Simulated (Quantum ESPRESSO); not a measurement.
The system is CrSBr.

```xyz
6
Lattice="3.5405 0.0000 0.0000 0.0000 4.7555 0.0000 0.0000 0.0000 8.3940" Properties=species:S:1:pos:R:3 pbc="T T T"
Br    1.7702    2.3777    2.8040
Br    0.0000    0.0000    5.5901
Cr    0.0000    2.3777    1.0178
Cr    1.7702    0.0000    7.3762
S     0.0000    0.0000    0.5918
S     1.7702    2.3777    7.8023
```

The cell is a database's computed one.

Base run:

* Program: Quantum ESPRESSO 7.5
* Functional: LDA
* Potentials or basis: GBRV 1.5 LDA
* Cutoff: 612 eV
* Density cutoff: 4898 eV
* k mesh: 8 × 6 × 3
* Occupations: fermi-dirac, width 0.05 eV
* Spin: collinear spin, ferromagnetic start
* Starting moments: [0.0, 0.0, 3.0, 3.0, 0.0, 0.0] μB

Its results: band gap on the k mesh 0.12 eV, direct; pressure -5.2 GPa; net moment 6.00 μB per cell; site moments Br +0.02; Cr +2.70; S -0.09 μB; largest force 0.488 eV/Å.

Question: The run is repeated on the same cell with these changes: functional from LDA to PBEsol; potentials or basis from GBRV 1.5 LDA to GBRV 1.5 PBEsol. What comes out?

Answer: Band gap on the k mesh 0.24 eV, direct; pressure -2.8 GPa; net moment 6.00 μB per cell; site moments Br +0.00; Cr +2.73; S -0.11 μB; largest force 0.341 eV/Å.

Caveats: only a ferromagnetic start was run, and an antiferromagnetic order may lie lower in energy; some levels on the path didn't converge (some runs).

A k mesh can miss the band edges.

Wall time of the runs with 6 atoms in the input: LDA band structure, 5 min; PBEsol band structure, 11 min. They ran on 2 MPI ranks of Intel Xeon 6975P-C (Granite Rapids). Each time covers all that its run computed. The hosts were shared with other jobs.
